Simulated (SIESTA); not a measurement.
BeSe:

```
CELL_PARAMETERS angstrom
0.00000 2.53500 2.53500
2.53500 0.00000 2.53500
2.53500 2.53500 0.00000
ATOMIC_POSITIONS crystal
Se 0.75000 0.75000 0.75000
Be 0.00000 0.00000 0.00000
```

Base run:

```yaml
Program: SIESTA 5.4.2
Functional: revPBE
Potentials_or_basis: PseudoDojo 0.4 standard (PBE files)
Basis: DZP (energy shift 0.003 Ry; two zetas on semicore shells)
Grid_cutoff: 800 Ry
Energy_shift: 0.003 Ry
k_mesh: 9 × 9 × 9
Occupations: fermi-dirac, width 0.05 eV
Spin: no spin polarisation
```

Its results: band gap on the k mesh 2.89 eV, indirect (least direct gap 5.20 eV); pressure 6.6 GPa.

Problem. After a change of settings the same cell gave: band gap on the k mesh 3.21 eV, indirect (least direct gap 5.34 eV); pressure 7.2 GPa. Which change was it?
A. functional from revPBE to LDA; potentials or basis from PseudoDojo 0.4 standard (PBE files) to PseudoDojo 0.4 standard (LDA files)
B. functional from revPBE to BLYP
C. functional from revPBE to PBEsol; potentials or basis from PseudoDojo 0.4 standard (PBE files) to PseudoDojo 0.4 standard (PBEsol files)
D. functional from revPBE to RPBE

Solution. B.

Caveats: short orbitals over semicore shells can move pressures by several GPa; the potentials were made for another functional, which shifts forces and pressure; the basis of atomic orbitals isn't converged, which shifts pressures, moduli and gaps.

Runs at the PBE level aren't shown here.

Run times: 8 timed runs behind this (inputs of 2 atoms) took 24 to 28 s of wall time each (median 27 s), on one thread of Arm Neoverse V2. For example: BLYP band structure, 24 s; LDA band structure, 26 s; PBEsol band structure, 27 s; revPBE band structure, 27 s; RPBE band structure, 28 s. Each time covers all that its run computed. The hosts were shared with other jobs.
